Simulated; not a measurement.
**TiRh: hydrostatic pressure series**

The calculation used an electronic-structure code, DFT PBE, scalar-relativistic, plane waves, PAW. Settings: 420 eV cutoff, 14×14×12 k-mesh, Gaussian smearing of 0.10 eV, no spin polarisation.

The relaxed crystal:

```
Ti Rh
1.0
     2.96601    0.00000    0.00000
     0.00000    2.96601    0.00000
     0.00000    0.00000    3.40660
Ti Rh
1 1
Direct
  0.50000 0.50000 0.50000
  0.00000 0.00000 0.00000
```

Cell and atoms are relaxed at each pressure within the symmetry of the start, at zero temperature, so transitions that lower the symmetry aren't seen. The k-mesh given is that at zero pressure and may differ at others. a, b and c are the lengths of the cell vectors above.

```tsv
P (GPa)	V (Å³/atom)	V/V0	a (Å)	b (Å)	c (Å)
-3	15.23	1.017	2.982	2.982	3.426
0	14.98	1.000	2.966	2.966	3.407
3	14.76	0.985	2.951	2.951	3.391
8	14.41	0.962	2.927	2.927	3.365
15	14.00	0.934	2.898	2.898	3.332
30	13.27	0.886	2.848	2.848	3.274
60	12.23	0.816	2.762	2.762	3.206
```

(1) What bulk modulus and pressure derivative fit these points?

(2) Which cell vector or vectors give way most up to 60 GPa?

Answers

(1) A third-order Birch–Murnaghan fit gives B0 = 190 GPa and B0' = 4.3.

(2) a and b: the changes are a -6.9 %, b -6.9 %, c -5.9 %.

Time and hardware: 7 of the runs behind this (inputs of 2 atoms) took 29 to 52 s of wall time each (median 31 s), on one thread of Arm Neoverse V2 (where recorded). For example: PBE cell relaxation, 34 s. Some hosts were shared, and the program was a development build.
